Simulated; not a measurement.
A crystal relaxed with r2SCAN has space group Imma (No. 74) and a = 6.046 Å, b = 8.536 Å, c = 6.118 Å.

| atom | site | x | y | z |
| --- | --- | --- | --- | --- |
| Ba | 4e | 0.5000 | 0.2500 | 0.4953 |
| Pb | 4b | 0.0000 | 0.0000 | 0.5000 |
| Xx | 8g | 0.7500 | 0.9639 | 0.7500 |
| Xx | 4e | 0.0000 | 0.7500 | 0.4352 |

With r2SCAN the gap is 0.29 eV and direct, at Γ. HSE06 gives a direct gap of 0.50 eV at Γ. The PBE gap is direct at Γ: 0.22 eV. Meshes: r2SCAN 6×6×6, HSE06 4×4×4, PBE 6×6×6.

Q: Which element is Xx?
A. O
B. Se
C. Te
D. S

A: A. Xx is O: BaPbO3 (Imma) from a database of computed structures. Around Ba lie 7 O at 2.69–3.05 Å; around Pb lie 6 O at 2.17 Å; around O lie 2 Pb at 2.17 Å and 2 Ba at 2.81 Å; around O lie 2 Pb at 2.17 Å and 3 Ba at 2.69–3.05 Å.

Calculated for a static, non-magnetic cell.

Spin-orbit coupling is left out; in compounds of Pb, Bi, Tl or Hg it can lower a gap by up to about 1 eV, split its edges or invert the bands.

The meshes of the hybrids are coarse, so their gaps aren't converged to the digits shown.

Time and hardware: 6 timed runs behind this (inputs of 10 atoms) took 30 s to 11 min of wall time each (median 2.6 min), on 4 threads of Intel Xeon at 2.5 GHz (Skylake/Cascade Lake). For example: PBE band structure, 30 s; HSE06 single point, 11 min. Each time covers all that its run computed. The hosts were shared, and the program was a development build.
